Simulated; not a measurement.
The system is InRh.

```
CELL_PARAMETERS angstrom
3.19600 0.00000 0.00000
0.00000 3.19600 0.00000
0.00000 0.00000 3.19600
ATOMIC_POSITIONS crystal
In 0.50000 0.50000 0.50000
Rh 0.00000 0.00000 0.00000
```

```yaml
Program: an electronic-structure code
Task: relaxation of cell and atoms
Functional: PBEsol
Dispersion: D3(BJ)
Potentials_or_basis: built-in PAW
Cutoff: "420 eV (not typed: the program's choice for these potentials)"
k_mesh: 8 × 8 × 8
Occupations: fermi-dirac, width 0.05 eV
Spin: no spin polarisation
```

At the start: volume 16.32 Å³/atom.

Question: Where does the relaxation end?

Answer: It ends after 4 steps and the volume is 15.72 Å³/atom (-3.7 %); space group Pm-3m (No. 221, to 0.05 Å).

The path:
```csv
step,energy change (eV),largest force (eV/Å),volume (Å³)
1,0.0000,0.0000,32.65
2,-0.0260,0.0000,31.57
3,-0.0264,0.0000,31.44
4,-0.0257,0.0000,31.44
```

Final structure:
```
CELL_PARAMETERS angstrom
3.15617 0.00000 0.00000
0.00000 3.15617 0.00000
0.00000 0.00000 3.15617
ATOMIC_POSITIONS crystal
In 0.50000 0.50000 0.50000
Rh 0.00000 0.00000 0.00000
```

Caveat: the plane-wave basis is chosen anew once the cell has moved, so the energies of steps on either side of that aren't comparable; pairwise dispersion overbinds metals, which lowers pressure and volume; the PAW data sets come from PBE, with cores solved anew for the run's functional, which leaves a small shift of forces and pressure.

Timing: the PBEsol+D3(BJ) cell relaxation behind this (2 atoms in its input) took 3.8 s (wall time) on 2 threads of Intel Xeon Platinum 8375C (Ice Lake), with a peak memory of 0.37 GiB. Launch command: `dft run input.yaml --threads 2 --pin off --max-ram 5632MiB --backend cpu --events-out ev --progress --plain --runs-dir out`. The host was shared with other jobs. The program was a development build.
